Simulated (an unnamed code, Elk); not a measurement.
**Volume dependence in ZnO by APW+lo**

```xyz
4
Lattice="3.2494 0.0000 0.0000 -1.6247 2.8141 0.0000 0.0000 0.0000 5.2038" Properties=species:S:1:pos:R:3 pbc="T T T"
Zn    0.0000    1.8760    0.0000
Zn    1.6247    0.9380    2.6019
O     0.0000    1.8760    1.9884
O     1.6247    0.9380    4.5903
```

Atoms are numbered in the order listed.

Structure: COD 9004178, as refined from experiment and not relaxed.

These are results of DFT, PBE, all-electron APW+lo, Dirac cores, scalar-relativistic bands (Elk 11.2.3 with local patches), not measurements.

Numerical set-up: a Γ-centred 10×10×6 k mesh, Fermi–Dirac smearing of 0.0136 eV, R·Kmax = 8 on the mean sphere radius, lmax = 10, no spin polarisation; the unnamed code's LAPW agrees with Elk's plain run of this crystal within 0.15 eV in the gap (where the two part, Elk's levels and gaps are left out).

Sphere radii are held at Zn 1.95, O 1.46 bohr in all runs.

| run | gap on the k mesh (eV) | sphere charge Zn1 (e) | Vzz Zn1 (10²¹ V/m²) | sphere charge O3 (e) | Vzz O3 (10²¹ V/m²) |
| --- | --- | --- | --- | --- | --- |
| V/V(cell) = 0.94 | 0.91 | 28.091 | 0.80 | 6.733 | -0.33 |
| V/V(cell) = 0.96 | 0.88 | 28.075 | 0.78 | 6.721 | -0.33 |
| V/V(cell) = 0.98 | 0.85 | 28.061 | 0.76 | 6.710 | -0.34 |
| V/V(cell) = 0.99 | 0.84 | 28.054 | 0.75 | 6.705 | -0.34 |
| V/V(cell) = 1 | 0.82 | 28.047 | 0.74 | 6.700 | -0.34 |
| V/V(cell) = 1.01 | 0.81 | 28.041 | 0.73 | 6.695 | -0.34 |
| V/V(cell) = 1.02 | 0.79 | 28.034 | 0.72 | 6.690 | -0.34 |
| V/V(cell) = 1.04 | 0.76 | 28.022 | 0.70 | 6.681 | -0.35 |
| V/V(cell) = 1.06 | 0.74 | 28.011 | 0.68 | 6.672 | -0.35 |

Wall time of the runs with 4 atoms in the input: unnamed code, 92 s. They ran on one thread of Arm Neoverse N1 or Intel Xeon 6975P-C (Granite Rapids), where recorded. The times give a sense of scale. Some hosts were shared, and the unnamed code was a development build.
